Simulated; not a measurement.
# Sensitivity of the gradients in CdS to the input

Cell: an entry of the Crystallography Open Database (COD), its atoms then relaxed with PBE in this cell.

```
CELL_PARAMETERS angstrom
4.15000 0.00000 0.00000
-2.07500 3.59401 0.00000
0.00000 0.00000 6.73700
ATOMIC_POSITIONS crystal
Cd 0.33333 0.66667 0.99897
Cd 0.66667 0.33333 0.49897
S 0.33333 0.66667 0.37603
S 0.66667 0.33333 0.87603
```

Sites (sets of like atoms) are named by element and the number of their first atom in this list.

Reference run. Level of theory: DFT, PBE, plane waves and PAW, scalar-relativistic, 420 eV cutoff, Γ-centred 8×8×4 k-points, Fermi–Dirac smearing 0.02 eV.

Task: The input is changed as follows: `hamiltonian.xc`: pbe → pbesol; `basis.ecutwfc`: not typed → 700 eV. What happens to V_zz (10²¹ V/m²) and η?

Result: 

| site | atom | V_zz reference | η reference | V_zz changed | η changed |
| --- | --- | --- | --- | --- | --- |
| Cd | 1 | 0.29 | 0.00 | 0.27 | 0.00 |
| S | 3 | -0.071 | 0.00 | -0.069 | 0.00 |

No V_zz moves by more than 0.02.

On the reference run: Without spin–orbit coupling (the program notes it for Cd) the gradients can shift by some per cent, and by up to a factor of two, as the program warns.

Two timed runs behind this (inputs of 4 atoms) took 20 s of wall time each, on one thread of Arm Neoverse V1. Launch command: `dft run input.yaml --threads 1 --pin off --max-ram 3072MiB --backend cpu --events-out ev --progress --plain --runs-dir out`. The hosts were shared with other jobs. The program was a development build.
